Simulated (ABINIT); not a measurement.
Runs of ABINIT 10.8.3 (patched build) on GaAs. It takes space group Pmm2 (No. 25, orthorhombic). Conventional cell: a = 2.675 Å, b = 5.269 Å, c = 2.822 Å, α = 90.00°, β = 90.00°, γ = 90.00°. As (site symmetry mm2) has 4 As at 2.68 to 2.82 Å and 2 Ga at 2.82 Å as nearest neighbours. Around Ga (site symmetry mm2) lie 4 Ga at 2.68 to 2.82 Å and 2 As at 2.82 Å. Measurements of this composition are mostly on another form, of space group No. 216.

```csv
level,gap on the mesh (eV),pressure (GPa),largest force (eV/Å)
revPBE,none,1.2,0.05
BLYP,none,5.7,0.09
WC,none,-3.1,0.07
r2SCAN,none,-2.3,0.14
SCAN,none,-3.4,0.13
PW91,none,0.1,0.07
PBEsol,none,-3.5,0.07
AM05,none,(a),(b)
LDA,none,-5.1,0.10
RPBE,none,1.7,0.05
```

Alike in all rows: task single point; potentials or basis JTH PAW PBE v2.0; no spin polarisation; cell as given; k mesh 10 × 5 × 9; cutoff (eV) 544; smearing fermi-dirac 0.05 eV.

Fill in the values left out.

(a) -3.8; (b) 0.06.

Caveats: the PAW data sets were made with another functional, which shifts forces and pressure a little.

A k mesh can miss the band edges, and the runs leave out spin-orbit coupling on As, Ga.

A gap of «none» marks a metal or a gap under the smearing width.

Runs at the PBE level aren't shown here.

Timing: 10 timed runs behind this (inputs of 2 atoms) took 55 s to 3.8 min of wall time each (median 62 s), on one thread of Arm Neoverse V1. For example: LDA single point, 55 s; revPBE single point, 56 s; RPBE single point, 62 s; BLYP single point, 62 s; PBEsol single point, 64 s; SCAN single point, 3.8 min. This isn't a like-for-like benchmark. The hosts were shared with other jobs, which can slow a run.
